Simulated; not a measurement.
## Single run: SiF4

input.yaml:

```yaml
crystal:
  lattice:
    - [-2.6725157, 2.6725157, 2.6725157]
    - [2.6725157, -2.6725157, 2.6725157]
    - [2.6725157, 2.6725157, -2.6725157]
  atoms:
    - { symbol: Si, position: [0.0, 0.0, 0.0] }
    - { symbol: F, position: [0.344, 0.344, 0.344] }
    - { symbol: F, position: [0.656, 0.0, 0.0] }
    - { symbol: F, position: [0.0, 0.0, 0.656] }
    - { symbol: F, position: [0.0, 0.656, 0.0] }
  symmetry: { detect: false }
kpoints:
  mp_grid: { grid: [5, 5, 5], shift: [0, 0, 0] }
magnetization:
  spin_polarized: false
scf:
  occupations: { method: fermi_dirac }
hamiltonian:
  pseudopotentials: { kind: paw }
  xc: pbe
basis:
  ecutwfc: 500
output:
  forces: true
  stress: true
  eigenvalues: true
  write_density: true
  write_potential: true
  elf: true
  volumetric_format: npy
```

Launch command:

```bash
dft run input.yaml --threads 1 --pin off --max-ram 2560MiB --backend cpu --events-out ev --progress --plain --runs-dir out
```

Origin of the cell: a database entry, scaled a little.

The smearing width isn't typed, so it takes its default of 0.1 eV.

Output (shortened):

```
SCF iter   1: F=—  HF=-3873.859517 eV  Δρ=1.02e-3  dr2=1.25e-4
SCF iter   2: F=—  HF=-3873.860519 eV  Δρ=6.01e-4  dr2=4.59e-5
SCF iter   3: F=—  HF=-3873.860692 eV  Δρ=1.37e-4  dr2=5.06e-6
SCF iter   4: F=—  HF=-3873.860696 eV  Δρ=6.52e-5  dr2=1.15e-6
SCF iter   5: F=—  HF=-3873.860696 eV  Δρ=3.16e-5  dr2=3.24e-7
SCF iter   6: F=-3873.860696 eV  HF=-3873.860696 eV  Δρ=2.99e-6  dr2=5.56e-9
SCF 1 converged in 6 iterations: F = -3873.860696 eV  dr2 = 5.56e-9
SCF converged after 6 iterations
Free energy (F): -3873.860696 eV
Harris-Foulkes:  -3873.860696 eV  (|F-HF|=2.89e-9)
Internal energy: -3873.860696 eV  (E = F + TS)
E sigma→0 (E₀):  -3873.860696 eV
Fermi energy:    1.267925 eV
--- Per-component energies (eV) ---
  E_band       = -294.764116
  E_kinetic    = 870.957728
  E_local      = -2942.721486  (includes V_loc(G=0)·N_el)
  E_nonlocal   = 316.267901
  E_hartree    = 1091.651800
  E_xc         = -373.550307
  E_vxc        = -454.806806  (∫ρ·V_xc dr)
  E_paw        = -1315.666710  (= ΣΔE_a)
  E_vpaw       = -267.770139  (= ΣTr[D̂ρ^β])
  E_aug_tail   = 0.003679  (compensation charges beyond the density's cutoff)
  E_ewald      = -1520.803300
  E_smearing   = -0.000000  (= −TS)
  Σ components = -3873.860696   (vs F -3873.860696, Δ=0.00e0)
--- Forces (eV/Å), atoms counted from 1 ---
  atom   1  Si     0.000004    -0.000002    -0.000002
  atom   2  F     -0.379966    -0.379969    -0.379969
  atom   3  F     -0.379972     0.379973     0.379973
  atom   4  F      0.379968     0.379965    -0.379967
  atom   5  F      0.379968    -0.379967     0.379964
  max |Σ_I F_I| component: 1.44e-6 eV/Å
--- Stress (GPa, compression-positive) ---
       -1.174515       0.000012       0.000014
        0.000012      -1.174515      -0.000024
        0.000014      -0.000024      -1.174515
  P = ⅓ Tr σ = -1.1745 GPa (-11.745 kbar)
```

Time: 8.6 s on 1 thread of Intel(R) Xeon(R) 6975P-C (Granite Rapids) (shared host), peak memory 0.51 GiB, from the program's own first density.
